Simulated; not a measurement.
# Ba₃Nb₂ZnO₉: ¹³⁵Ba NMR of the central transition

Cell: a Materials Project structure (computed, not necessarily an observed phase), taken as it stands.

Space group P-3m1 (No. 164); a = 5.8714, c = 7.2118 Å, γ = 120.00°.

```csv
site,Wyckoff,site symmetry,x,y,z
Ba1,2d,3m.,0.6667,0.3333,0.3345
Ba3,1a,-3m.,0.0000,0.0000,0.0000
Nb,2d,3m.,0.3333,0.6667,0.1773
Zn,1b,-3m.,0.0000,0.0000,0.5000
O7,6i,.m.,0.8280,0.1720,0.6755
O13,3e,.2/m.,0.5000,0.0000,0.0000
```

One atom of each set is listed.

Level of theory: DFT, r2SCAN, plane waves and PAW (field gradients read without the response of the frozen cores, which leaves them typically 4 to 6 % off), scalar-relativistic, 500 eV cutoff, Γ-centred 5×5×3 k-points, Fermi–Dirac smearing 0.02 eV.

¹³⁵Ba has I = 3/2 and Q = 153.0 mb (Pyykkö 2018); at 23.5 T its Larmor frequency is ν₀ = 100.1 MHz (from the bare nuclear moment; shielding lowers the observed one by a per cent or two). Only the quadrupole interaction is simulated: positions count from each site's isotropic chemical shift, and J coupling is left out, as are shift anisotropy and dipolar coupling, which fast spinning averages.

**Question.** Give C_Q, η, the quadrupolar product P_Q = |C_Q|(1 + η²/3)^½, the second-order isotropic shift and the breadth of the pattern (fast magic-angle spinning) for each Ba site.

**Answer.** 

```csv
site,first shell,C_Q (MHz),η,P_Q (MHz),δ_QIS (ppm),breadth (kHz)
Ba1,12 O at 2.94–2.96 Å,1.68,0.00,1.68,-7.05,1.51
Ba3,12 O at 2.92–2.94 Å,-1.39,0.00,1.39,-4.79,1.03
```

δ_QIS = −(ν_Q²/30ν₀²)[I(I+1) − 3/4](1 + η²/3) × 10⁶ ppm with ν_Q = 3|C_Q|/[2I(2I−1)]; it falls as 1/B₀² in ppm, and the breadth as 1/B₀ in kHz.

An axis of threefold or higher order runs through Ba1 and Ba3, so V_zz lies along it and η is zero.

At this cell the r2SCAN pressure is -7 GPa, so with r2SCAN the cell would shrink if it were relaxed. The entry's cell may itself be off. The largest force is 0.6 eV/Å, so the atoms aren't at the calculated equilibrium and relaxing them would move these values. Without spin–orbit coupling (the program notes it for Ba) the gradients can shift by some per cent, and by up to a factor of two, as the program warns.

Run time: the run behind this (15 atoms in its input) took 19 s of wall time on one thread of AMD EPYC 9R14 (Zen 4), with a peak memory of 1.1 GiB. Launch command: `dft run input.yaml --threads 1 --pin off --max-ram 3072MiB --backend cpu --events-out ev --progress --plain --runs-dir out`. The host was shared with other jobs. The program was a development build.
